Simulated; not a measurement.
Write the native input for the program that does the following.

```
Task                : single point
Functional          : PBEsol
Potentials or basis : all-electron LAPW, scalar-relativistic
Cutoff              : 311 eV (chosen from the basis error)
Basis error allowed : 0.002 eV/atom
k mesh              : 7 × 7 × 7
Occupations         : fermi-dirac, width 0.03 eV
Spin                : no spin polarisation
```

Crystal: Mo2N.

```xyz
3
Lattice="1.4408 0.8318 5.0021 -1.4408 0.8318 5.0021 0.0000 -1.6637 5.0021" Properties=species:S:1:pos:R:3 pbc="T T T"
Mo    0.0000    0.0000   11.3614
Mo    0.0000    0.0000    3.6449
N     0.0000    0.0000    0.0000
```

The cell comes from a database or a generator and needn't be the stable form of this composition.

The input as run:

input.yaml

```yaml
crystal:
  lattice:
    - [1.4407811828, 0.8318354037, 5.0020960731]
    - [-1.4407811828, 0.8318354037, 5.0020960731]
    - [0.0, -1.6636708075, 5.0020960731]
  atoms:
    - { symbol: Mo, position: [0.75710852, 0.75710852, 0.75710852] }
    - { symbol: Mo, position: [0.24289148, 0.24289148, 0.24289148] }
    - { symbol: "N", position: [0.0, 0.0, 0.0] }
kpoints:
  mp_grid: { grid: [7, 7, 7] }
scf:
  occupations: { method: fermi_dirac, width: 0.03 }
hamiltonian:
  xc: pbesol
  pseudopotentials: { kind: all_electron, lapw: { basis_error: 0.002 } }
output:
  forces: true
  stress: true
  eigenvalues: true
```

Potentials or basis: all-electron LAPW, scalar-relativistic.

The run is started by

```console
$ dft run input.yaml --threads 2 --pin off --max-ram 8192MiB --backend cpu --events-out ev --progress --plain --runs-dir out
```

Results of the run:

```
Pressure               : -6.9 GPa
Largest force          : 0.221 eV/Å
Band gap on the k mesh : none (metal or under the smearing width)
```

Caveat: the k mesh is coarse (spacing up to 0.36 Å⁻¹), so the values aren't converged; the k mesh is thin for a metal, which can move the energy by tens of meV per atom.

Wall time 9.8 s on 2 threads of Arm Neoverse V2, with other jobs on the host, peak memory 0.37 GiB.
